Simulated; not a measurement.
## InTe: convergence with k mesh

Crystal: InTe.

```
CELL_PARAMETERS angstrom
0.00000 3.08000 3.08000
3.08000 0.00000 3.08000
3.08000 3.08000 0.00000
ATOMIC_POSITIONS crystal
Te 0.50000 0.50000 0.50000
In 0.00000 0.00000 0.00000
```

* Program: an electronic-structure code
* Task: convergence study
* Functional: PBE
* Potentials or basis: PseudoDojo stringent (PBE files)
* Cutoff: 1450 eV
* Density cutoff: 5800 eV
* k mesh: 2 × 2 × 2
* Occupations: gaussian, width 0.05 eV
* Spin: no spin polarisation

These are the settings of the first run; the series varies k mesh, with any setting tied to it.

Hardware: 2 threads of Arm Neoverse N1, with other jobs on the host.

```csv
k mesh,"energy less the tightest run, at zero smearing (meV/atom)",pressure (GPa),gap on the mesh (eV),SCF cycles,CPU time (s),peak memory (GiB)
2 × 2 × 2,299.42,9.01,2.304,7,3.4,0.42
3 × 3 × 3,50.92,3.30,0.000,9,4.4,0.44
4 × 4 × 4,-33.74,2.54,0.000,7,6.3,0.48
6 × 6 × 6,30.45,2.94,0.000,8,12,0.53
7 × 7 × 7,23.75,3.16,0.000,7,14,0.54
9 × 9 × 9,5.44,2.99,0.000,6,21,0.6
10 × 10 × 10,-4.38,2.84,0.000,7,30,0.65
12 × 12 × 12,0.00,2.85,0.000,6,43,0.77
```

Against the tightest run, the pressure stays within 0.1 GPa from 10 × 10 × 10 on; the gap on the mesh stays within 0.01 eV from 3 × 3 × 3 on. Not settled before the last step: the energy (to 1 meV/atom). Meshes of other sizes hit other points, so gaps and Fermi surfaces needn't settle smoothly. The tightest run that finished is the yardstick and may itself not be fully converged.

Spin-orbit coupling is left out, which matters for the levels of Te.
